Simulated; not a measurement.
**TiSi: the effect of functional**

TiSi:

```
Ti Si
1.0
     1.77910   -2.07440    0.00000
     1.77910    2.07440    0.00000
     0.00000    0.00000    3.72628
Ti Si
1 1
Cartesian
  1.7791 0.0000 0.0000
  0.0000 0.0000 1.8631
```

The cell comes from a database or a generator and needn't be the stable form of this composition.

The cell isn't the ideal one: volume scaled by 0.94.

Alike in all runs:

| Quantity | Value |
| --- | --- |
| Program | unnamed code |
| Task | single point |
| Potentials or basis | all-electron LAPW, scalar-relativistic |
| Basis error allowed | 0.001 eV/atom |
| k mesh | 10 × 10 × 7 |
| Occupations | fermi-dirac, width 0.05 eV |
| Spin | no spin polarisation |

| functional | cutoff | pressure (GPa) |
| --- | --- | --- |
| LDA | 249 eV (chosen from the basis error) | 0.7 |
| PBEsol | 250 eV (chosen from the basis error) | ? |
| r2SCAN | 250 eV (chosen from the basis error) | 7.6 |

Q: What does the run with functional PBEsol give?

A: Pressure 4.8 GPa.

Wall-clock times with 2 atoms in the input: LDA single point, 10 s; PBEsol single point, 12 s; r2SCAN single point, 16 s. They ran on one thread of Intel Xeon Platinum 8488C (Sapphire Rapids). Each time covers all that its run computed. The hosts were shared, and the program was a development build.
